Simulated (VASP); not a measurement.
CaNi2:

```xyz
6
Lattice="0.0000 3.5627 3.5627 3.5627 0.0000 3.5627 3.5627 3.5627 0.0000" Properties=species:S:1:pos:R:3 pbc="T T T"
Ni    2.6720    2.6720    0.8907
Ni    2.6720    0.8907    2.6720
Ni    0.8907    2.6720    2.6720
Ni    0.8907    0.8907    0.8907
Ca    5.3440    5.3440    5.3440
Ca    3.5627    3.5627    3.5627
```

The cell is a database's computed one.

* Program: VASP 6.6.1
* Task: relaxation of cell and atoms
* Functional: BLYP
* Dispersion: D3(BJ)
* Potentials or basis: VASP PAW PBE potentials, release 64 (Ni, Ca_sv)
* Cutoff: 600 eV
* k mesh: 7 × 7 × 7
* Occupations: fermi-dirac, width 0.05 eV
* Spin: collinear spin, ferromagnetic start
* Starting moments: [1.0, 1.0, 1.0, 1.0, 0.0, 0.0] μB

At the start: pressure -3.9 GPa; volume 15.07 Å³/atom.

**Question.** How do energy, volume and symmetry change on relaxing?

**Answer.** Over 3 steps the energy falls by 7.1 meV/atom and the volume is 14.50 Å³/atom (-3.8 %); space group Fd-3m (No. 227, to 0.05 Å); moment 0.00 μB per cell.

Step by step:
```tsv
step	energy change (eV)	largest force (eV/Å)	pressure (GPa)	volume (Å³)
1	0.0000	0.0000	-3.85	90.44
2	-0.0363	0.0000	1.58	85.78
3	-0.0424	0.0000	-0.02	87.02
```

Final structure:
```xyz
6
Lattice="0.0000 3.5171 3.5171 3.5171 0.0000 3.5171 3.5171 3.5171 0.0000" Properties=species:S:1:pos:R:3 pbc="T T T"
Ni    2.6379    2.6379    0.8793
Ni    2.6379    0.8793    2.6379
Ni    0.8793    2.6379    2.6379
Ni    0.8793    0.8793    0.8793
Ca    5.2757    5.2757    5.2757
Ca    3.5171    3.5171    3.5171
```

Caveat: the PAW data sets were made with another functional, which shifts forces and pressure a little; pairwise dispersion overbinds metals, which lowers pressure and volume.

Timing: the BLYP+D3(BJ) cell relaxation behind this (6 atoms in its input) took 14 min on one MPI rank of Intel Xeon Platinum 8559C (Emerald Rapids). Command: `mpirun -np 1 vasp_std > vasp.out`. The host was shared with other jobs.
